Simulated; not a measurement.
The elements of this relaxed crystal are hidden behind letters.

```
lattice vectors (Å)
   3.3793    0.0000    0.0000
   0.0000    3.3793    0.0000
   0.0000    0.0000    3.3793
fractional positions
X 0.5000 0.5000 0.5000
Z 0.0000 0.0000 0.0000
```

All numbers below come from DFT PBE, scalar-relativistic, plane waves, PAW. Cutoff 420 eV, Γ-centred 16×16×16 mesh (2-atom cell), Gaussian smearing of 0.10 eV, no spin polarisation.

* Space group: Pm-3m (No. 221)
* Conventional cell: a = 3.379 Å
* Volume per atom: 19.29 Å³
* Density: 3.10 g/cm³
* Formation energy: −0.45 eV/atom
* Gap on the 16×16×16 mesh of the 2-atom cell: 0 eV (a metal)

Energies are uncorrected and count from the elements' standard states at the same level.

Question: X is a d-block element of period 4 and Z is a p-block element of period 3. Which elements are they?

Answer: X = Sc, Z = Al, so the formula is ScAl, here in the caesium chloride type. Density times volume gives a mean mass of 3.10 × 19.29/1.6605 = 36.0 u per atom, and this set has 36.0 u. Among the elements that the hints allow, noble gases aside, only these give it. Around Sc lie 8 Al at 2.93 Å and 6 Sc at 3.38 Å; around Al lie 8 Sc at 2.93 Å and 6 Al at 3.38 Å.

A structure relaxed within its symmetry needn't be a true minimum.

Wall-clock times with 2 atoms in the input, where recorded: PBE single point (2 runs), 0.73 to 1.9 s each; PBE cell relaxation, 12 s. They ran on one thread of Arm Neoverse V2. The times give a sense of scale, and aren't a controlled comparison. The hosts were shared, so the times are rough. The program was a development build.
